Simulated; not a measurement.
The geometry is COD entry 1539567, unchecked; take it as a test cell.

ThIn3: DFT, PBE, all-electron LAPW, scalar-relativistic.

```yaml
crystal:
  lattice:
    - [4.96, 0.0, 0.0]
    - [0.0, 4.96, 0.0]
    - [0.0, 0.0, 4.96]
  atoms:
    - { symbol: Th, position: [0.0, 0.0, 0.0] }
    - { symbol: In, position: [0.0, 0.5, 0.5] }
    - { symbol: In, position: [0.5, 0.0, 0.5] }
    - { symbol: In, position: [0.5, 0.5, 0.0] }
kpoints:
  mp_grid: { grid: [7, 7, 7] }
  band_path:
    path:
      - [0.0, 0.0, 0.0]
      - [0.0, 0.5, 0.0]
      - [0.5, 0.5, 0.0]
      - [0.0, 0.0, 0.0]
      - [0.5, 0.5, 0.5]
      - [0.0, 0.5, 0.0]
      - [0.5, 0.5, 0.5]
      - [0.5, 0.5, 0.0]
    npoints: 8
scf:
  occupations: { method: fermi_dirac, width: 0.08 }
hamiltonian:
  xc: pbe
  pseudopotentials: { kind: all_electron, lapw: { basis_error: 0.0005 } }
output:
  forces: true
  stress: true
  eigenvalues: true
  fatbands: true
  populations: true
  dos: { projected: true, de: 0.2, e_range: [-14, 8] }
```

Output:

```
Th: projections on atomic orbitals take those of the free atom 1s2 2s2 2p6 3s2 3p6 3d10 4s2 4p6 4d10 4f14 5s2 5p6 5d10 5f0 6s2 6p6 6d2 7s2, of charge +0.00 (hamiltonian.pseudopotentials.projection_atoms)
In: projections on atomic orbitals take those of the free atom 1s2 2s2 2p6 3s2 3p6 3d10 4s2 4p6 4d10 5s2 5p1, of charge +0.00 (hamiltonian.pseudopotentials.projection_atoms)
LAPW: plane waves up to 6.471 Å⁻¹, error target 5.0e-4 eV per atom; small_component_spin mean_spin; In in spheres of 1.754 Å, 21 of its electrons in bands, Dirac shells []; Th in spheres of 1.754 Å, 28 of its electrons in bands, Dirac shells []
Engine: dft
Pseudopotentials: kind: all_electron
Pseudopotential: Th, LAPW, valence charge 28, Koelling and Harmon's equation, gaussian nucleus
Pseudopotential: In, LAPW, valence charge 21, Koelling and Harmon's equation, gaussian nucleus
Functional definition: PBE
  parameter kappa = 0.804
  parameter beta = 0.06672455060314922
  exchange = pbe_x(kappa = kappa, mu = beta*pi^2/3)
  correlation = pbe_c(beta = beta)
Crystal: 4 atoms, lattice volume = 122.024 Å³
Basis set: ecut = 159.55893002824845 eV, 587 PW (Γ), exchange–correlation at level 2
Bands: 55, of which v1, the nominal top of the filled ones, is band 46 counted from 1 (45 counted from 0)
Symmetry: 48 space group operations
Space group: Pm-3m (ITA 221), of the structure as read, at distance tolerance 5.0e-5 Å
k-points: 20 of 343
Non-local potential: Th, projectors of the file, none
Non-local potential: In, projectors of the file, none
Initial density: superposition of atomic densities (chi_scale 0.1, normalization cell, long waves kept (reshape's long-wave potential 0.00 eV rms))
Initial wavefunctions: plane waves of lowest kinetic energy (no species holds an atomic orbital)
Functional: x = pbe(κ = 0.804, μ = 0.2195149727645171), c = pbe(β = 0.06672455060314922)
iter 1 solved again at ethr=3.18e-4 eV; its pass at ethr=1.00e-1 eV (dr2=2.90e-1 eV) is discarded
SCF iter   1: F=—  HF=-1199442.035286 eV  |F-HF|=—  |Δ(HF+E_count)|=         —  Δρ=8.87e-3  dr2=2.90e-1  ethr=3.18e-4  ⟨swp⟩=2.5  Hψ=7025  notcnv=0
preconditioner: auto → Kerker (q_TF=auto, 2.598 Å⁻¹)  [metal: Δε(μ)=0.151 eV  Ē_g=12.596 eV  σ=0.080 eV  W_gap=0.44  n_scr=32 (ndim 8)  ℏωp=23.5 eV  f_vac=0.000  D(μ)=2.82/eV (n_scr^D=18)]
SCF iter   2: F=—  HF=-1199441.889212 eV  |F-HF|=—  |Δ(HF+E_count)|=   1.46e-1  Δρ=7.43e-3  dr2=1.43e-1  ethr=3.18e-4  ⟨swp⟩=2.2  Hψ=3686  notcnv=0
SCF iter   3: F=—  HF=-1199441.847825 eV  |F-HF|=—  |Δ(HF+E_count)|=   4.14e-2  Δρ=5.26e-3  dr2=7.30e-2  ethr=1.57e-4  ⟨swp⟩=2.0  Hψ=3534  notcnv=0
SCF iter   4: F=—  HF=-1199441.839836 eV  |F-HF|=—  |Δ(HF+E_count)|=   7.99e-3  Δρ=2.51e-3  dr2=1.99e-2  ethr=8.02e-5  ⟨swp⟩=2.0  Hψ=3513  notcnv=0
SCF iter   5: F=—  HF=-1199441.839781 eV  |F-HF|=—  |Δ(HF+E_count)|=         —  Δρ=8.46e-4  dr2=2.49e-3  ethr=2.18e-5  ⟨swp⟩=2.0  Hψ=3516  notcnv=0
the basis was enlarged: its passes take 310.9 KiB over the memory plan, 1 of 1 planned eigensolver slots
SCF iter   6: F=—  HF=-1199441.837825 eV  |F-HF|=—  |Δ(HF+E_count)|=   1.96e-3  Δρ=3.73e-4  dr2=2.85e-4  ethr=2.74e-6  ⟨swp⟩=2.1  Hψ=3526  notcnv=0
SCF iter   7: F=—  HF=-1199441.837612 eV  |F-HF|=—  |Δ(HF+E_count)|=   2.13e-4  Δρ=2.32e-4  dr2=7.91e-5  ethr=3.13e-7  ⟨swp⟩=2.0  Hψ=3521  notcnv=0
SCF iter   8: F=—  HF=-1199441.837648 eV  |F-HF|=—  |Δ(HF+E_count)|=   3.65e-5  Δρ=9.05e-5  dr2=2.35e-5  ethr=8.69e-8  ⟨swp⟩=2.9  Hψ=3552  notcnv=0
SCF iter   9: F=—  HF=-1199441.837651 eV  |F-HF|=—  |Δ(HF+E_count)|=   2.92e-6  Δρ=3.38e-5  dr2=6.07e-6  ethr=2.58e-8  ⟨swp⟩=2.9  Hψ=3553  notcnv=0
SCF iter  10: F=—  HF=-1199441.837650 eV  |F-HF|=—  |Δ(HF+E_count)|=   1.36e-6  Δρ=1.08e-5  dr2=6.54e-7  ethr=6.67e-9  ⟨swp⟩=2.0  Hψ=3520  notcnv=0
SCF iter  11: F=—  HF=-1199441.837650 eV  |F-HF|=—  |Δ(HF+E_count)|=   8.66e-8  Δρ=4.31e-6  dr2=1.11e-7  ethr=7.19e-10  ⟨swp⟩=2.0  Hψ=3520  notcnv=0
iter 12 solved again at ethr=7.58e-12 eV; its pass at ethr=1.22e-10 eV (dr2=6.90e-9 eV) is discarded
SCF iter  12: F=-1199441.837650 eV  HF=-1199441.837650 eV  |F-HF|=8.38e-9  |Δ(HF+E_count)|=   3.19e-8  Δρ=1.29e-6  dr2=6.89e-9  ethr=7.58e-12  ⟨swp⟩=2.0  Hψ=5781  notcnv=0
SCF 1 converged in 12 iterations: F = -1199441.837650 eV  dr2 = 6.89e-9
NSCF: frozen V_eff on 57 k-points
SCF converged after 12 iterations
Free energy (F): -1199441.837650 eV
Harris-Foulkes:  -1199441.837650 eV  (|F-HF|=8.38e-9)
Internal energy: -1199441.788065 eV  (E = F + TS)
E sigma→0 (E₀):  -1199441.812857 eV
Entropy (-TS):   -0.049585 eV (-12.396 meV/atom)
Fermi energy:    13.997333 eV
--- Per-component energies (eV) ---
  E_band       = -3359.833210
  E_kinetic    = 1362833.150864
  E_xc         = -25493.847271
  E_electrostatic = -2536781.091657  (all electrons and nuclei)
  E_smearing   = -0.049585  (= −TS)
  E_closure    = 0.000000  (closes the sum)
  E_atoms      = -1199425.861128  (free atoms, spherical and without spin; not in F)
  Σ components = -1199441.837650   (vs F -1199441.837650, Δ=0.00e0)
  Basis errors (estimates in eV, not in F): energy 1.2e-4 per atom: plane waves 9.6e-5 (4.8e-5 summed), levels above the bands 1.0e-15, relativity 1.3e-8, radial functions 2.0e-5, core shells 6.8e-7; eigenvalues (radial functions only) 6.6e-7; not estimated: angular momenta, meshes, grids; target (lapw.basis_error) 5.0e-4; muffin-tin radii In 1.754 Å, Th 1.754 Å
--- Forces (eV/Å), atoms counted from 1 ---
  atom   1  Th     0.00000000     0.00000000     0.00000000
  atom   2  In     0.00000000     0.00000000     0.00000000
  atom   3  In    -0.00000000     0.00000000     0.00000000
  atom   4  In     0.00000000     0.00000000    -0.00000000
  max |Σ_I F_I| component: 1.97e-30 eV/Å
--- Stress (GPa, compression-positive) ---
       -6.231196       0.000000       0.000000
        0.000000      -6.231196       0.000000
        0.000000       0.000000      -6.231196
  P = ⅓ Tr σ = -6.2312 GPa (-62.312 kbar)
--- Band table (eV; the first three rows and the last of 20) ---
  k-point 0: bands = ["-170.4745", "-170.4745", "-170.4745", "-101.2437", "-101.2435", "-101.2435", "-71.0564", "-71.0564", "-71.0449", "-71.0449", "-71.0449", "-59.7492", "-59.7492", "-59.7492", "-59.7055", "-59.7055", "-59.7055", "-59.7053", "-59.7053", "-59.7053", "-26.3662", "-4.1633", "-4.1633", "-4.1633", "-0.4572", "-0.4572", "-0.4572", "-0.4569", "-0.3325", "-0.3325", "-0.2770", "-0.2770", "-0.2770", "-0.2346", "-0.2346", "-0.1209", "-0.1209", "-0.1209", "-0.1186", "5.8422", "10.7226", "10.7226", "12.8863", "12.8863", "12.8863", "14.7602", "14.7602", "14.7602", "15.4390", "15.5213", "15.5213", "15.5213", "15.8653", "15.8653", "15.8653"]
  k-point 1: bands = ["-170.4745", "-170.4745", "-170.4745", "-101.2436", "-101.2435", "-101.2435", "-71.0564", "-71.0564", "-71.0449", "-71.0449", "-71.0449", "-59.7492", "-59.7492", "-59.7492", "-59.7055", "-59.7055", "-59.7055", "-59.7053", "-59.7053", "-59.7053", "-26.3660", "-4.1809", "-4.1655", "-4.1655", "-0.4539", "-0.4440", "-0.4408", "-0.4408", "-0.3281", "-0.3223", "-0.2802", "-0.2710", "-0.2710", "-0.2419", "-0.2344", "-0.1377", "-0.1377", "-0.1265", "-0.1209", "6.0009", "10.2345", "10.8231", "12.8329", "12.8329", "13.1078", "14.4057", "14.6022", "14.6022", "15.4258", "15.5269", "15.5269", "15.5427", "15.7861", "16.0600", "16.0600"]
  k-point 2: bands = ["-170.4745", "-170.4745", "-170.4745", "-101.2436", "-101.2435", "-101.2435", "-71.0564", "-71.0564", "-71.0449", "-71.0449", "-71.0449", "-59.7492", "-59.7492", "-59.7492", "-59.7055", "-59.7054", "-59.7054", "-59.7053", "-59.7053", "-59.7053", "-26.3657", "-4.2197", "-4.1702", "-4.1702", "-0.4461", "-0.4102", "-0.3951", "-0.3951", "-0.3183", "-0.2954", "-0.2879", "-0.2635", "-0.2580", "-0.2580", "-0.2343", "-0.1838", "-0.1838", "-0.1481", "-0.1208", "6.4614", "9.2180", "11.1144", "12.6753", "12.6753", "13.5838", "13.7112", "14.4917", "14.4917", "15.4071", "15.5340", "15.5340", "15.5802", "15.6697", "16.0625", "16.3641"]
  k-point 19: bands = ["-170.4745", "-170.4745", "-170.4745", "-101.2436", "-101.2435", "-101.2435", "-71.0564", "-71.0564", "-71.0449", "-71.0449", "-71.0449", "-59.7509", "-59.7483", "-59.7483", "-59.7063", "-59.7063", "-59.7063", "-59.7045", "-59.7045", "-59.7045", "-26.3640", "-4.2176", "-4.2136", "-4.2136", "-0.3863", "-0.3771", "-0.3745", "-0.3745", "-0.3422", "-0.3422", "-0.3319", "-0.2714", "-0.2628", "-0.2628", "-0.2463", "-0.2463", "-0.1405", "-0.1405", "-0.1298", "8.7845", "9.1438", "9.1438", "11.4548", "12.2963", "12.5814", "12.5814", "15.2972", "15.3075", "15.3075", "15.4271", "15.4271", "15.4300", "15.6822", "15.9427", "16.6170"]
--- Löwdin populations: 4 sites ---
  site symbol       q [e]
     0     Th     89.6121
     1     In     49.1168
     2     In     49.1168
     3     In     49.1168
  spilling = 0.000158 (of n_electrons = 237.000000)
```

populations.tsv:

```
# site	symbol	l	j	q
# orbitals = lowdin
# n_electrons = 237.000000
# spilling = 0.000158
# projection_atom_Th: 1s2 2s2 2p6 3s2 3p6 3d10 4s2 4p6 4d10 4f14 5s2 5p6 5d10 5f0 6s2 6p6 6d2 7s2
# projection_atom_In: 1s2 2s2 2p6 3s2 3p6 3d10 4s2 4p6 4d10 5s2 5p1
0	Th	0_1S	-	2.000000
0	Th	0_2S	-	1.999994
0	Th	0_3S	-	1.999923
0	Th	0_4S	-	1.999328
0	Th	0_5S	-	1.993943
0	Th	0_6S	-	1.930802
0	Th	0_7S	-	0.410450
0	Th	1_2P	-	6.000000
0	Th	1_3P	-	6.000000
0	Th	1_4P	-	5.999986
0	Th	1_5P	-	5.999331
0	Th	1_6P	-	5.943202
0	Th	2_3D	-	10.000000
0	Th	2_4D	-	9.999999
0	Th	2_5D	-	9.999631
0	Th	2_6D	-	2.897447
0	Th	3_4F	-	14.000000
0	Th	3_5F	-	0.438019
1	In	0_1S	-	1.999999
1	In	0_2S	-	1.999938
1	In	0_3S	-	1.999057
1	In	0_4S	-	1.986813
1	In	0_5S	-	1.270216
1	In	1_2P	-	6.000000
1	In	1_3P	-	5.999955
1	In	1_4P	-	5.994397
1	In	1_5P	-	1.883191
1	In	2_3D	-	9.999999
1	In	2_4D	-	9.983234
2	In	0_1S	-	1.999999
2	In	0_2S	-	1.999938
2	In	0_3S	-	1.999057
2	In	0_4S	-	1.986813
2	In	0_5S	-	1.270216
2	In	1_2P	-	6.000000
2	In	1_3P	-	5.999955
2	In	1_4P	-	5.994397
2	In	1_5P	-	1.883191
2	In	2_3D	-	9.999999
2	In	2_4D	-	9.983234
3	In	0_1S	-	1.999999
3	In	0_2S	-	1.999938
3	In	0_3S	-	1.999057
3	In	0_4S	-	1.986813
3	In	0_5S	-	1.270216
3	In	1_2P	-	6.000000
3	In	1_3P	-	5.999955
3	In	1_4P	-	5.994397
3	In	1_5P	-	1.883191
3	In	2_3D	-	9.999999
3	In	2_4D	-	9.983234
```

Cost: the run behind this (4 atoms in its input) needed 50 s of wall time on one thread (processor not recorded). The program was a development build.
